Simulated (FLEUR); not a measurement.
Runs of FLEUR MaX-R8.1 (later development tree) on HoBi. It takes space group Fm-3m (No. 225, cubic). The conventional cell has a = 6.228 Å, b = 6.228 Å, c = 6.228 Å, α = 90.00°, β = 90.00°, γ = 90.00°. Bi (site symmetry m-3m) is surrounded by 6 Ho at 3.11 Å. Ho (site symmetry m-3m) is surrounded by 6 Bi at 3.11 Å. 

```csv
task,level,spin,muffin-tin radii,max iterations,mixing factor,mixer,mixer history,moment (μB),V0 of scaled cells (Å³/atom),B0 (GPa)
equation of state,LDA,"collinear, program default start","Bi 2.64, Ho 2.64 bohr",-,-,-,-,-,29.64,(b)
band structure,AM05,"collinear, ferromagnetic start","Bi 2.66, Ho 2.66 bohr",60,0.05,Anderson,15,3.74,-,-
equation of state,AM05,"collinear, program default start","Bi 2.64, Ho 2.64 bohr",-,-,-,-,-,31.19,(a)
band structure,LDA,"collinear, ferromagnetic start","Bi 2.66, Ho 2.66 bohr",60,0.05,Anderson,15,3.73,-,-
```

Alike in all rows: potentials or basis all-electron, FLAPW; cell as given; k mesh 7 × 7 × 7; smearing fermi-dirac 0.05 eV; kmax 4.1 1/bohr.

Fill in the values left out.

(a) 45; (b) 52.

Caveats: the magnetic or orbital state may not be the lowest; without U or exact exchange the f levels are misplaced, which can close gaps and shift moments and volumes.

Wall time of the runs with 2 atoms in the input, where recorded: AM05 band structure, 3.6 min on one thread of Arm Neoverse V1; LDA band structure, 4.8 min on one thread of Arm Neoverse N1. Launch command: `inpgen -f crystal.txt -profile fastHighL; fleur_MPI; fleur_MPI (bands)`. The times give a sense of scale, and aren't a controlled comparison. The hosts were shared with other jobs.
